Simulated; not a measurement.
The calculation used an electronic-structure code, DFT PBE, scalar-relativistic, plane waves, PAW.

Structure of NbRu:

```xyz
2
Lattice="3.0591 0.0000 0.0000 0.0000 3.0591 0.0000 0.0000 0.0000 3.4167" Properties=species:S:1:pos:R:3 pbc="T T T"
Nb    0.0000    0.0000    0.0000
Ru    1.5296    1.5296    1.7083
```

Plane waves to 420 eV, a k mesh through Γ of 14×14×12 on the computed 2-atom cell and Gaussian smearing (0.10 eV); no spin polarisation.

Levels along Γ–X–M–Γ–Z–R–A–Z | X–R | M–A, in eV from the Fermi level, sorted by energy at each point. Points in fractions of the primitive reciprocal vectors: Γ (0.000 0.000 0.000), X (0.000 0.500 0.000), M (0.500 0.500 0.000), Z (0.000 0.000 0.500), R (0.000 0.500 0.500), A (0.500 0.500 0.500).
```tsv
point	k (1/Å, with 2π)	band 11	band 12	band 13	band 14	band 15	band 16	band 17
Γ	0.000	-5.32	-2.23	-2.23	-1.35	0.28	1.58	3.54
-	0.147	-5.23	-2.25	-2.19	-1.38	0.31	1.51	3.22
-	0.293	-4.97	-2.31	-2.06	-1.46	0.31	1.39	2.28
-	0.440	-4.56	-2.38	-1.87	-1.57	0.06	1.32	1.45
-	0.587	-4.10	-2.42	-1.67	-1.63	-0.45	0.48	1.26
-	0.734	-3.71	-2.42	-1.74	-1.37	-1.07	-0.20	0.71
-	0.880	-3.48	-2.39	-1.77	-1.67	-1.15	-0.66	0.35
X	1.027	-3.33	-2.36	-1.98	-1.78	-1.06	-0.82	0.23
-	1.174	-3.38	-2.51	-2.29	-1.78	-1.20	-0.05	0.31
-	1.320	-3.18	-2.87	-2.52	-2.15	-0.43	0.48	0.87
-	1.467	-3.31	-3.15	-2.61	-1.51	0.37	0.66	1.78
-	1.614	-3.72	-3.66	-1.82	-0.59	0.80	1.17	2.64
-	1.760	-4.06	-4.04	-0.91	0.45	0.92	1.88	2.59
-	1.907	-4.27	-4.26	-0.02	1.02	1.42	2.24	2.41
M	2.054	-4.34	-4.34	0.42	1.14	1.90	1.90	2.58
-	2.261	-4.25	-4.13	-0.33	0.61	1.62	1.98	2.30
-	2.469	-4.00	-3.52	-1.59	-0.62	0.98	1.71	1.79
-	2.676	-3.62	-2.81	-2.59	-1.68	0.44	1.26	1.27
-	2.884	-3.86	-3.15	-1.91	-1.68	0.54	0.70	0.84
-	3.091	-4.65	-2.70	-1.68	-1.64	0.53	1.20	1.23
-	3.299	-5.15	-2.35	-2.07	-1.42	0.35	1.45	2.73
Γ	3.506	-5.32	-2.23	-2.23	-1.35	0.28	1.58	3.54
-	3.638	-5.27	-2.21	-2.21	-1.32	0.18	1.57	3.49
-	3.769	-5.14	-2.16	-2.16	-1.25	-0.13	1.53	2.96
-	3.900	-4.91	-2.07	-2.07	-1.13	-0.58	1.42	2.30
-	4.032	-4.61	-1.94	-1.94	-1.12	-0.98	1.19	1.64
-	4.163	-4.25	-1.79	-1.79	-1.69	-0.84	0.81	1.08
-	4.294	-3.87	-2.20	-1.66	-1.66	-0.72	0.39	0.68
Z	4.426	-3.67	-2.45	-1.59	-1.59	-0.68	0.21	0.53
-	4.572	-3.64	-2.54	-1.70	-1.35	-1.03	-0.12	0.92
-	4.719	-3.42	-2.45	-1.99	-1.61	-0.88	-0.43	1.47
-	4.866	-2.90	-2.34	-2.17	-1.94	-0.61	-0.36	1.90
-	5.013	-2.69	-2.63	-2.14	-1.11	-0.67	0.13	2.13
-	5.159	-2.98	-2.97	-1.28	-0.63	-0.19	0.57	2.05
-	5.306	-3.18	-3.17	-0.82	-0.10	0.55	0.95	1.61
R	5.453	-3.25	-3.23	-0.77	0.63	0.79	1.02	1.18
-	5.599	-3.28	-3.25	-0.74	0.64	0.71	0.77	0.86
-	5.746	-3.35	-3.32	-0.67	-0.02	0.04	0.64	1.10
-	5.893	-3.44	-3.39	-0.83	-0.69	-0.56	0.64	1.51
-	6.040	-3.51	-3.44	-1.57	-1.37	-0.44	0.62	2.05
-	6.186	-3.42	-3.21	-2.20	-1.92	-0.34	0.57	2.62
-	6.333	-3.15	-2.70	-2.67	-2.31	-0.26	0.50	2.95
A	6.480	-3.05	-3.05	-2.45	-2.45	-0.23	0.46	3.02
-	6.687	-3.06	-2.62	-2.57	-2.48	-0.28	0.54	2.90
-	6.895	-3.09	-2.85	-2.54	-2.21	-0.38	0.72	2.55
-	7.102	-3.15	-3.10	-2.62	-1.94	-0.41	0.83	1.64
-	7.310	-3.40	-3.06	-2.53	-1.88	-0.32	0.57	0.83
-	7.517	-3.56	-2.92	-2.09	-1.86	-0.40	-0.18	0.71
-	7.724	-3.65	-2.66	-1.71	-1.30	-1.20	-0.04	0.58
Z	7.932	-3.67	-2.45	-1.59	-1.59	-0.68	0.21	0.53
X	7.932	-3.33	-2.36	-1.98	-1.78	-1.06	-0.82	0.23
-	8.063	-3.27	-2.36	-1.89	-1.69	-1.35	-0.71	0.57
-	8.195	-3.05	-2.16	-2.12	-1.84	-1.16	-0.44	1.22
-	8.326	-2.66	-2.48	-2.32	-1.63	-0.57	-0.14	1.94
-	8.457	-2.79	-2.71	-2.14	-0.95	-0.02	0.12	1.99
-	8.589	-3.04	-2.99	-1.55	-0.18	0.33	0.45	1.78
-	8.720	-3.20	-3.17	-1.01	0.51	0.53	0.80	1.43
R	8.851	-3.25	-3.23	-0.77	0.63	0.79	1.02	1.18
M	8.851	-4.34	-4.34	0.42	1.14	1.90	1.90	2.58
-	8.983	-4.32	-4.32	0.42	1.11	1.49	1.49	2.60
-	9.114	-4.23	-4.23	0.43	0.72	0.72	1.03	2.65
-	9.245	-4.09	-4.09	-0.09	-0.09	0.43	0.88	2.73
-	9.377	-3.88	-3.88	-0.86	-0.86	0.44	0.62	2.82
-	9.508	-3.61	-3.61	-1.54	-1.54	0.28	0.45	2.92
-	9.640	-3.28	-3.28	-2.13	-2.13	-0.07	0.46	3.00
A	9.771	-3.05	-3.05	-2.45	-2.45	-0.23	0.46	3.02
```

The PBE single point behind this (2 atoms in its input) took 24 s on one thread (processor not recorded). The program was a development build.
